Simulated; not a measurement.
Runs of the program on LuN. It takes space group Fm-3m (No. 225, cubic). The conventional cell has a = 4.766 Å, b = 4.766 Å, c = 4.766 Å, α = 90.00°, β = 90.00°, γ = 90.00°. Lu (site symmetry m-3m) is surrounded by 6 N at 2.38 Å. N (site symmetry m-3m) has 6 Lu at 2.38 Å as nearest neighbours.

| task | level | cell | k mesh | atoms under strain | gap on the mesh (eV) | pressure (GPa) | relaxed volume (Å³/atom) |
| --- | --- | --- | --- | --- | --- | --- | --- |
| phonons | LDA | as given | 7 × 7 × 7 | - | none | - | - |
| relaxation of cell and atoms | revPBE+D3(BJ) | relaxed | 10 × 10 × 10 | - | none | 0.0 | (a) |
| relaxation of cell and atoms | BLYP+D3(BJ) | relaxed | 10 × 10 × 10 | - | none | 0.0 | 13.20 |
| relaxation of cell and atoms | revPBE+D4 | relaxed | 10 × 10 × 10 | - | none | 0.0 | 13.16 |
| elastic constants | LDA | as given | 7 × 7 × 7 | relaxed | none | -12.1 | - |

Alike in all rows: potentials or basis built-in PAW; no spin polarisation; cutoff (eV) 420; smearing fermi-dirac 0.05 eV.

Fill in the values left out.

(a) 13.12.

Caveats: the PAW data sets come from PBE, with cores solved anew for the run's functional, which leaves a small shift of forces and pressure; the plane-wave basis is chosen anew once the cell has moved, so the energies of steps on either side of that aren't comparable (some runs); pairwise dispersion overbinds metals, which lowers pressure and volume (some runs); the cell is more than 3 GPa from zero pressure, which shifts response properties (some runs); elastic constants of metals need much finer meshes, so these are rough (some runs).

A k mesh can miss the band edges, and the runs leave out spin-orbit coupling on Lu.

A gap of «none» marks a metal or a gap under the smearing width.

Runs at the PBE level aren't shown here.

Wall times: LDA phonon run, 4.4 s; LDA elastic-constant run (2 atoms), 5.1 s; BLYP+D3(BJ) cell relaxation (2 atoms), 8.9 s; revPBE+D3(BJ) cell relaxation (2 atoms), 9.5 s; revPBE+D4 cell relaxation (2 atoms), 10 s. They ran on 2 threads of Arm Neoverse V1. Launch command: `dft run input.yaml --threads 2 --pin off --max-ram 5632MiB --backend cpu --events-out ev --progress --plain --runs-dir out`. The times give a sense of scale, and aren't a controlled comparison. The hosts were shared, and the program was a development build.
